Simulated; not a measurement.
CdS with Se replacing S — gradients around a point defect

Defect: Se replacing S, neutral cell, 32 atoms; a supercell of CdS (wurtzite type, P6_3mc) built from a structure deposited in the COD, with the ions relaxed around the defect (PBE).

```cif
data_Cd16SeS15
_symmetry_space_group_name_H-M 'P3m1'
_symmetry_Int_Tables_number 156
_cell_length_a 8.3000
_cell_length_b 8.3000
_cell_length_c 13.4740
_cell_angle_alpha 90.000
_cell_angle_beta 90.000
_cell_angle_gamma 120.000
loop_
_atom_site_label
_atom_site_type_symbol
_atom_site_symmetry_multiplicity
_atom_site_Wyckoff_symbol
_atom_site_fract_x
_atom_site_fract_y
_atom_site_fract_z
Cd1 Cd 1 a 0.0000 0.0000 0.9917
Cd2 Cd 1 a 0.0000 0.0000 0.4989
Cd3 Cd 3 d 0.0006 0.5003 0.9994
Cd4 Cd 3 d 0.9987 0.4993 0.5006
Cd9 Cd 3 d 0.1709 0.8291 0.2523
Cd10 Cd 3 d 0.1670 0.8330 0.7481
Cd15 Cd 1 c 0.6667 0.3333 0.2496
Cd16 Cd 1 c 0.6667 0.3333 0.7511
Se Se 1 a 0.0000 0.0000 0.1866
S18 S 1 a 0.0000 0.0000 0.6875
S19 S 3 d 0.9993 0.4997 0.1877
S20 S 3 d 0.9986 0.4993 0.6884
S25 S 3 d 0.1673 0.8327 0.4400
S26 S 3 d 0.1679 0.8321 0.9361
S31 S 1 c 0.6667 0.3333 0.4378
S32 S 1 c 0.6667 0.3333 0.9392
```

One atom of each set is listed.

Computed with an electronic-structure code: DFT, PBE, plane waves and PAW, scalar-relativistic, 420 eV cutoff, Γ-centred 3×3×2 k-points, Fermi–Dirac smearing 0.01 eV.

Conventions: |V_zz| ≥ |V_yy| ≥ |V_xx|, η = (V_xx − V_yy)/V_zz, C_Q = eQV_zz/h.

Moments used: Q(33S) = -69.40 mb. A dash for C_Q marks nuclei without such a moment.

The last gradient column comes from a run on the pure host: its own cell of 4 atoms at the same lattice, PBE, 9×9×5 k-points, ions relaxed with PBE. Small differences can come from the two k-meshes.

Question: What gradients do the nuclei at and around the defect feel?

Answer: The run is not spin-polarised.

```tsv
site	atoms alike	distance (Å)	V_zz (10²¹ V/m²)	η	C_Q (MHz)	V_zz (η) in the pure host
Se	1	0.00	0.78	0.00	–	S -0.067 (0.00)
Cd9	3	2.61	0.90	0.63	–	0.29 (0.00)
Cd1	1	2.63	1.76	0.00	–	0.29 (0.00)
S26	3	4.15	-0.55	0.88	0.922	-0.067 (0.00)
S19	3	4.15	-0.93	0.61	1.56	-0.067 (0.00)
S25	3	4.18	-0.43	0.41	0.715	-0.067 (0.00)
Cd16	1	7.58	-0.039	0.00	–	0.29 (0.00)
S20	3	7.89	-0.20	0.25	0.329	-0.067 (0.00)
```

The nearest sites are listed, then the nearest (where missing) and the farthest of each element: 8 of 16 sites, with |V_zz| up to 0.57 on the others.

Against the pure host, among the host's own atoms, the gradient tensor moves most on Cd1 at 2.63 Å, by 1.47 along its most changed direction (V_zz from 0.29 to 1.76); on S20, the farthest listed (7.89 Å), it moves by 0.15. On Cd9 and S19 the largest value lies along another axis than in the host, so the two V_zz can't be compared directly.

The impurity has 4 Cd at 2.61–2.63 Å.

The defect repeats with the cell of 32 atoms, so it feels its images. S19, Cd16 and S20 lie about as near to a second image as to the first, so V_zz and η there (zeros too) aren't those beside a lone defect. The relaxation keeps the site symmetry 3m of the start, so the impurity can move only along its axis; a start off the site could end lower. Without spin–orbit coupling (the program notes it for Cd) the gradients can shift by some per cent, and by up to a factor of two as the program warns. Where η is near 1 the sign of V_zz means little.

Of two timed runs behind this (inputs of 4 to 32 atoms), the shorter needed 51 s of wall time and the longer 2.4 min, on 1 to 4 threads of Arm Neoverse N1 or Arm Neoverse V2. Launch command of the longer: `dft run input.yaml --threads 4 --pin off --max-ram 8192MiB --backend cpu --events-out ev --progress --plain --runs-dir out`. The machines were shared with other jobs. The program was a development build.
